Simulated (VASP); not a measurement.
# Te2Pt (P-3m1) in VASP: notebook

Runs on Te2Pt. Level: HSE06. Tasks: single point.

All numbers are computed with VASP 6.6.1; they aren't measurements. Logs are shortened: lines on timing, memory, paths and dates and some standing lists are left out, and cuts for length are marked.

### 1 The crystal as given

The structure is trigonal, space group P-3m1 (No. 164). The conventional cell has a = 4.018 Å, b = 4.018 Å, c = 5.212 Å, α = 90.00°, β = 90.00°, γ = 120.00°. Pt (site symmetry -3m) is surrounded by 6 Te at 2.66 Å. Around Te (site symmetry 3m) lie 3 Pt at 2.66 Å.

### 2 Single point, HSE06, collinear spin, antiferromagnetic start

Contents of POSCAR:

```
Te2Pt
1.0
    4.0179994500      0.0000000000      0.0000000000
   -4.0179994600      6.9593792000      0.0000000000
    0.0000000000      0.0000000000      5.2119993300
Pt Te
2 4
Direct
    0.0000000000      0.0000000000      0.0000000000
    0.0000000000      0.5000000000      0.0000000000
    0.3333333333      0.3333333334      0.2500000000
    0.6666666667      0.1666666666      0.7500000000
    0.3333333333      0.8333333333      0.2500000000
    0.6666666667      0.6666666666      0.7500000000
```

Contents of INCAR.step1:

```
SYSTEM = Te2Pt
PREC = Accurate
ENCUT = 450
EDIFF = 1E-5
ISMEAR = 0
SIGMA = 0.05
LREAL = .False.
LASPH = .True.
NELM = 100
ALGO = Normal
ISIF = 2
LWAVE = .True.
ISPIN = 2
MAGMOM = 0.5 -0.5 0 0 0 0
LORBIT = 11
LMAXMIX = 4
NBANDS = 35
GGA = PE
```

Contents of INCAR.step2:

```
SYSTEM = Te2Pt
PREC = Accurate
ENCUT = 450
EDIFF = 1E-6
ISMEAR = 0
SIGMA = 0.05
LREAL = .False.
LASPH = .True.
NELM = 100
ALGO = Normal
ISIF = 2
LWAVE = .False.
LCHARG = .True.
ISPIN = 2
MAGMOM = 0.5 -0.5 0 0 0 0
LORBIT = 11
LMAXMIX = 4
GGA = PE
LHFCALC = .True.
HFSCREEN = 0.2
PRECFOCK = Fast
LELF = .True.
LVHAR = .True.
NBANDS = 35
ISTART = 1
```

Contents of KPOINTS:

```
regular mesh
0
Gamma
  4 2 3
  0 0 0
```

Potentials or basis: VASP PAW PBE potentials, release 64 (Pt, Te).

Launch:

```console
cat potpaw_PBE.64/Pt/POTCAR potpaw_PBE.64/Te/POTCAR > POTCAR
cp INCAR.step1 INCAR
mpirun -np 1 vasp_std > vasp.out
cp INCAR.step2 INCAR
mpirun -np 1 vasp_std > vasp.out
```

OUTCAR:

```text
SYSTEM = Te2Pt
   PREC = Accurate
   ENCUT = 450
   EDIFF = 1E-6
   ISMEAR = 0
   LREAL = .False.
   LASPH = .True.
   NELM = 100
   ISIF = 2
   ISPIN = 2
   LORBIT = 11
   GGA = PE
   LHFCALC = .True.
   HFSCREEN = 0.2
   PRECFOCK = Fast
   ISTART = 1

 ion  position               nearest neighbor table
   1  0.000  0.000  0.000-   4 2.66   5 2.66   4 2.66   5 2.66   6 2.66   3 2.66
   2  0.000  0.500  0.000-   6 2.66   3 2.66   6 2.66   3 2.66   5 2.66   4 2.66
   3  0.333  0.333  0.250-   2 2.66   2 2.66   1 2.66   4 3.49   4 3.49   6 3.49   6 3.49   4 3.49
                             4 3.49
   4  0.667  0.167  0.750-   1 2.66   1 2.66   2 2.66   3 3.49   3 3.49   5 3.49   5 3.49   3 3.49
                             3 3.49
   5  0.333  0.833  0.250-   1 2.66   1 2.66   2 2.66   6 3.49   6 3.49   4 3.49   4 3.49   6 3.49
                             6 3.49
   6  0.667  0.667  0.750-   2 2.66   2 2.66   1 2.66   5 3.49   5 3.49   3 3.49   3 3.49   5 3.49
                             5 3.49

  LATTYP: Found a simple orthorhombic cell.
 ALAT       =     4.0179994500
 B/A-ratio  =     1.2971627784
 C/A-ratio  =     1.7320508095

  Lattice vectors:

 A1 = (  -4.0179994500,   0.0000000000,   0.0000000000)
 A2 = (   0.0000000000,   0.0000000000,   5.2119993300)
 A3 = (  -0.0000000100,   6.9593792000,   0.0000000000)

Analysis of symmetry for initial positions (statically):
=====================================================================
 Subroutine PRICEL returns following result:

  LATTYP: Found a hexagonal cell.
 ALAT       =     4.0179994500
 C/A-ratio  =     1.2971627784
[... 12 lines left out ...]
 Subroutine GETGRP returns: Found  4 space group operations
 (whereof  4 operations were pure point group operations)
 out of a pool of  8 trial point group operations.

The static configuration has the point symmetry C_2h.

Analysis of symmetry for dynamics (positions and initial velocities):
=====================================================================
 Subroutine PRICEL returns following result:

  LATTYP: Found a hexagonal cell.
 ALAT       =     4.0179994500
 C/A-ratio  =     1.2971627784
[... 12 lines left out ...]
 Subroutine GETGRP returns: Found  4 space group operations
 (whereof  4 operations were pure point group operations)
 out of a pool of  8 trial point group operations.

The dynamic configuration has the point symmetry C_2h.

Analysis of structural, dynamic, and magnetic symmetry:
=====================================================================
 Subroutine PRICEL returns following result:

  LATTYP: Found a hexagonal cell.
 ALAT       =     4.0179994500
 C/A-ratio  =     1.2971627784
[... 12 lines left out ...]
 Subroutine GETGRP returns: Found  4 space group operations
 (whereof  4 operations were pure point group operations)
 out of a pool of  8 trial point group operations.

The overall configuration has the point symmetry C_2h.

 Subroutine INISYM returns: Found  4 space group operations
 (whereof  4 operations are pure point group operations),
 and found     2 'primitive' translations

----------------------------------------------------------------------------------------

                                     Primitive cell

  volume of cell :      72.8710

  direct lattice vectors                    reciprocal lattice vectors
     4.017999450  0.000000000  0.000000000     0.248880074  0.143690978  0.000000000
    -2.008999730  3.479689600  0.000000000     0.000000000  0.287381955  0.000000000
     0.000000000  0.000000000  5.211999330     0.000000000  0.000000000  0.191864952

  length of vectors
     4.017999450  4.017999456  5.211999330     0.287381955  0.287381955  0.191864952

  position of ions in fractional coordinates (direct lattice)
     0.000000000  0.000000000  0.000000000
     0.333333333  0.666666667  0.250000000
     0.666666667  0.333333333  0.750000000

  ion indices of the primitive-cell ions
   primitive index   ion index
                 1           1
                 2           5
                 3           4

----------------------------------------------------------------------------------------

 KPOINTS: regular mesh

Automatic generation of k-mesh.
 Grid dimensions read from file:
[... 40 lines left out ...]
   NGXF,Y,Z  is equivalent  to a cutoff of  23.17, 23.17, 22.97 a.u.
 SYSTEM =  Te2Pt
   PREC   = accura    normal or accurate (medium, high low for compatibility)
   ISTART =      1    job   : 0-new  1-cont  2-samecut
   ICHARG =      0    charge: 1-file 2-atom 10-const
   ISPIN  =      2    spin polarized calculation?
   LNONCOLLINEAR =      F non collinear calculations
   LSORBIT =      F    spin-orbit coupling
   LASPH  =      T    aspherical Exc in radial PAW
   ENCUT  =  450.0 eV  33.07 Ry    5.75 a.u.   6.95 13.90  9.02*2*pi/ulx,y,z
   NELM   =    100;   NELMIN=  2; NELMDL=  0     # of ELM steps
   EDIFF  = 0.1E-05   stopping-criterion for ELM
   LREAL  =      F    real-space projection
   EDIFFG = 0.1E-04   stopping-criterion for IOM
   NSW    =      0    number of steps for IOM
   IBRION =     -1    ionic relax: 0-MD 1-quasi-New 2-CG
   NFREE  =      0    steps in history (QN), initial steepest desc. (CG)
   ISIF   =      2    stress and relaxation
   ISYM   =      3    0-nonsym 1-usesym 2-fastsym
   POTIM  = 0.5000    time-step for ionic-motion
   TEBEG  =    0.0;   TEEND  =   0.0 temperature during run
   PSTRESS=    0.0 pullay stress
   NELECT =      44.0000    total number of electrons
   NUPDOWN=      -1.0000    fix difference up-down
   EMIN   =  10.00;   EMAX   =-10.00  energy-range for DOS
   EFERMI =   0.00;   METHOD = LEGACY
   ISMEAR =     0;   SIGMA  =   0.05  broadening in eV -4-tet -1-fermi 0-gaus
   EFERMI_NEDOS =   21; number of points for ismear=-14 and -15
   IALGO  =     38    algorithm
   IMIX   =      1    mixing-type and parameters
     AMIX     =   0.40;   BMIX     =  1.00
     AMIX_MAG =   1.60;   BMIX_MAG =  1.00
  volume/ion in A,a.u.               =      24.29       163.92
  Fermi-wavevector in a.u.,A,eV,Ry     =   1.098241  2.075374 16.410427  1.206132
  Thomas-Fermi vector in A             =   2.234615
   LORBIT       =     11    0 simple, 1 ext, 2 COOP (PROOUT), +10 PAW based schemes
   GGA     = PE    functional components
   LHFCALC =     T    Hartree Fock is set to
   PRECFOCK=fast      Normal, Fast or Accurate (Low or Medium for compatibility)
   ENCUT4O =  -1.0   cutoff for four orbital integrals eV
   NKREDX  =     1    reduce k-point grid by
   NKREDY  =     1    reduce k-point grid by
   NKREDZ  =     1    reduce k-point grid by
   AEXX    =    0.2500 exact exchange contribution
   HFSCREEN=    0.2000 screening length (either q_TF or 0.3 A-1)
   HFSCREENC=   0.2000 screening length for correlation (either q_TF or 0.3 A-1)
   ENCUTFOCK=  -1.0 apply spherical cutoff to Coloumb kernel
   IVDW    =     0    specifies the selected vdW correction
   LEPSILON=     F    determine dielectric tensor
   LRPA    =     F    only Hartree local field effects (RPA)
 spin polarized calculation
 Gauss-broadening in eV      SIGMA  =   0.05
  energy-cutoff  :      450.00
  volume of cell :      145.74
 maximum number of plane-waves:      3184
  NGX = 16; NGY = 32; NGZ = 20

 number of electron      44.0000000 magnetization       0.0004464

 Free energy of the ion-electron system (eV)
  ---------------------------------------------------
  ext. energy  EPLUGINS =         0.00000000
  ---------------------------------------------------
  free energy    TOTEN  =       -32.91580139 eV

  energy without entropy =      -32.91138392  energy(sigma->0) =      -32.91359265

 E-fermi :   8.9501     XC(G=0):  -8.7126

 val. band max:        8.1880139538   @ k =  -0.2500   0.0000   0.3333
 cond. band min:       8.9840699166   @ k =   0.5000   0.5000   0.0000
 fundamental gap:      0.7960559629
 Fermi energy:         8.9500556646

 spin component 1

 k-point     1 :       0.0000    0.0000    0.0000
  band No.  band energies     occupation
      1      -7.1065      1.00000
      2      -4.8858      1.00000
      3      -4.5683      1.00000
      4      -3.1848      1.00000
      5       0.7920      1.00000
      6       0.8292      1.00000
[... 396 lines left out ...]
     33      16.6578      0.00000
     34      16.6578      0.00000
 Fermi energy:         8.9500556646

 spin component 2

 k-point     1 :       0.0000    0.0000    0.0000
  band No.  band energies     occupation
      1      -7.1064      1.00000
      2      -4.8858      1.00000
      3      -4.5682      1.00000
      4      -3.1847      1.00000
      5       0.7921      1.00000
      6       0.8292      1.00000
[... 396 lines left out ...]
     33      16.6579      0.00000
     34      16.6579      0.00000
 [bands above 34 left out]

------------------------ aborting loop because EDIFF is reached ----------------------------------------

  FORCE on cell =-STRESS in cart. coord.  units (eV):
  Direction    XX          YY          ZZ          XY          YZ          ZX
  --------------------------------------------------------------------------------------
  -------------------------------------------------------------------------------------
  Total        3.4567414      3.4540909      2.5536419     -0.0000000     -0.0000035      0.0000000
  in kB       38.0008004     37.9716628     28.0728078     -0.0000001     -0.0000390      0.0000000
  external PRESSURE =      34.6817570 kB  Pullay stress =       0.0000000 kB

 VOLUME and BASIS-vectors are now :
 -----------------------------------------------------------------------------
  energy-cutoff  :      450.00
  volume of cell :      145.74
      direct lattice vectors                 reciprocal lattice vectors
     4.017999450  0.000000000  0.000000000     0.248880074  0.143690978  0.000000000
    -4.017999460  6.959379200  0.000000000     0.000000000  0.143690977  0.000000000
     0.000000000  0.000000000  5.211999330     0.000000000  0.000000000  0.191864952

 POSITION                                       TOTAL-FORCE (eV/Angst)
 -----------------------------------------------------------------------------------
      0.00000      0.00000      0.00000        -0.000000      0.000000      0.000000
     -2.00900      3.47969      0.00000        -0.000000      0.000000      0.000000
     -0.00000      2.31979      1.30300        -0.000000      0.000000      0.348861
      2.00900      1.15990      3.90900         0.000000     -0.000000     -0.348861
     -2.00900      5.79948      1.30300        -0.000000      0.000000      0.348861
     -0.00000      4.63959      3.90900         0.000000     -0.000000     -0.348861
 -----------------------------------------------------------------------------------
    total drift:                                0.000004     -0.000000     -0.000003

  FREE ENERGIE OF THE ION-ELECTRON SYSTEM (eV)
  ---------------------------------------------------
  free  energy   TOTEN  =       -32.9158013907 eV

  energy  without entropy=      -32.9113839174  energy(sigma->0) =      -32.91359265

 total charge

# of ion       s       p       d       tot
------------------------------------------
    1        0.725   0.695   8.158   9.579
    2        0.725   0.695   8.158   9.579
    3        1.362   1.999   0.076   3.436
    4        1.362   1.999   0.076   3.436
    5        1.362   1.999   0.076   3.436
    6        1.362   1.999   0.076   3.436
--------------------------------------------------
tot          6.897   9.385  16.620  32.903

 magnetization (x)

# of ion       s       p       d       tot
------------------------------------------
    1        0.000   0.000  -0.000  -0.000
    2       -0.000  -0.000   0.000   0.000
    3       -0.000   0.000  -0.000  -0.000
    4        0.000  -0.000   0.000   0.000
    5        0.000  -0.000   0.000   0.000
    6       -0.000   0.000  -0.000  -0.000
--------------------------------------------------
tot          0.000   0.000   0.000   0.000
```

Run time: 46 min. Hardware: 1 thread of Intel Xeon 6975P-C (Granite Rapids), shared host; peak memory 0.44 GiB.

Results:

```
Free energy                                           : -32.9158 eV
Pressure                                              : 3.5 GPa
Largest force                                         : 0.349 eV/Å
Band gap on the k mesh                                : none (metal or under the smearing width)
Net moment                                            : 0.00 μB per cell
Valence electrons inside the program's atomic spheres : Pt 9.58; Te 3.44
```

Forces on the atoms (eV/Å):
```
Pt   0.000  0.000  0.000
Pt   0.000  0.000  0.000
Te   0.000  0.000  0.349
Te   0.000  0.000 -0.349
Te   0.000  0.000  0.349
Te   0.000  0.000 -0.349
```

Stress tensor (GPa, compression positive):
```
3.80 0.00 0.00
0.00 3.80 0.00
0.00 0.00 2.81
```

Caveat: the k mesh is coarse (spacing up to 0.45 Å⁻¹), so the values aren't converged, least of all with exact exchange; the PAW data sets were made with another functional, which shifts forces and pressure a little.

### 3 Single point, HSE06, collinear spin, ferromagnetic start

POSCAR is that of step 2.

Contents of INCAR.step1:

```
SYSTEM = Te2Pt
  PREC = Accurate
  ENCUT = 450
  EDIFF = 1E-5
  ISMEAR = 0
  SIGMA = 0.05
  LREAL = .FALSE.
  LASPH = .TRUE.
  NELM = 80
  ALGO = Normal
  ISIF = 2
  LWAVE = .TRUE.
  LCHARG = .FALSE.
  ISPIN = 2
  MAGMOM = 0.5 0.5 0 0 0 0
  LORBIT = 11
  LMAXMIX = 4
  NBANDS = 35
  GGA = PE
```

Contents of INCAR.step2:

```
SYSTEM = Te2Pt
  PREC = Accurate
  ENCUT = 450
  EDIFF = 1E-6
  ISMEAR = 0
  SIGMA = 0.05
  LREAL = .FALSE.
  LASPH = .TRUE.
  NELM = 80
  ALGO = Normal
  ISIF = 2
  LWAVE = .FALSE.
  LCHARG = .FALSE.
  ISPIN = 2
  MAGMOM = 0.5 0.5 0 0 0 0
  LORBIT = 11
  LMAXMIX = 4
  GGA = PE
  LHFCALC = .TRUE.
  HFSCREEN = 0.2
  PRECFOCK = Fast
  NBANDS = 35
  ISTART = 1
```

Contents of KPOINTS:

```
Automatic mesh
0
G
  4 2 3
  0 0 0
```

Potentials or basis: VASP PAW PBE potentials, release 64 (Pt, Te).

Launch:

```console
cat potpaw_PBE.64/Pt/POTCAR potpaw_PBE.64/Te/POTCAR > POTCAR
cp INCAR.step1 INCAR
mpirun -np 1 vasp_std > vasp.out
cp INCAR.step2 INCAR
mpirun -np 1 vasp_std > vasp.out
```

It took 44 min on 1 thread of Intel Xeon 6975P-C (Granite Rapids), shared host; peak memory 0.44 GiB.

The run converged. Its results:

```
Free energy                                           : -32.9161 eV
Pressure                                              : 3.5 GPa
Largest force                                         : 0.349 eV/Å
Band gap on the k mesh                                : none (metal or under the smearing width)
Net moment                                            : -0.08 μB per cell
Valence electrons inside the program's atomic spheres : Pt 9.58; Te 3.44
```

Forces in eV/Å, atoms in the order of the input:
```
Pt   0.000  0.000  0.000
Pt   0.000  0.000  0.000
Te   0.000  0.000  0.349
Te   0.000  0.000 -0.349
Te   0.000  0.000  0.349
Te   0.000  0.000 -0.349
```

Stress tensor (GPa, compression positive):
```
3.80 0.00 0.00
0.00 3.80 0.00
0.00 0.00 2.81
```

Levels at points of the mesh, in eV from the Fermi level:
Spin up:
```
           k point  band 18  band 19  band 20  band 21  band 22  band 23  band 24  band 25  band 26  band 27
(0.00, 0.00, 0.00)    -3.78    -3.71    -1.03    -1.03     0.17     1.11     1.11     1.35     2.75     2.80
(0.50, 0.00, 0.00)    -4.33    -4.19    -4.19    -3.71    -3.71     0.17     0.17     2.80     2.80     3.89
(0.00, 0.50, 0.00)    -3.30    -2.58    -2.58    -1.40    -1.40     1.42     1.42     2.12     2.12     3.87
(0.50, 0.50, 0.00)    -3.75    -3.57    -3.57    -1.55    -1.55     0.08     0.08     0.65     0.65     3.39
```
Spin down:
```
           k point  band 19  band 20  band 21  band 22  band 23  band 24  band 25  band 26
(0.00, 0.00, 0.00)    -3.73    -1.04    -1.04     0.14     1.08     1.08     1.35     2.74
(0.50, 0.00, 0.00)    -4.21    -4.21    -3.73    -3.73     0.14     0.14     2.76     2.76
(0.00, 0.50, 0.00)    -2.59    -2.59    -1.42    -1.42     1.40     1.40     2.08     2.08
(0.50, 0.50, 0.00)    -3.59    -3.59    -1.55    -1.55     0.02     0.02     0.61     0.61
```

Caveat: the k mesh is coarse (spacing up to 0.45 Å⁻¹), so the values aren't converged, least of all with exact exchange; the PAW data sets were made with another functional, which shifts forces and pressure a little. The run has no spin-orbit coupling, so splittings on Pt, Te are missing.
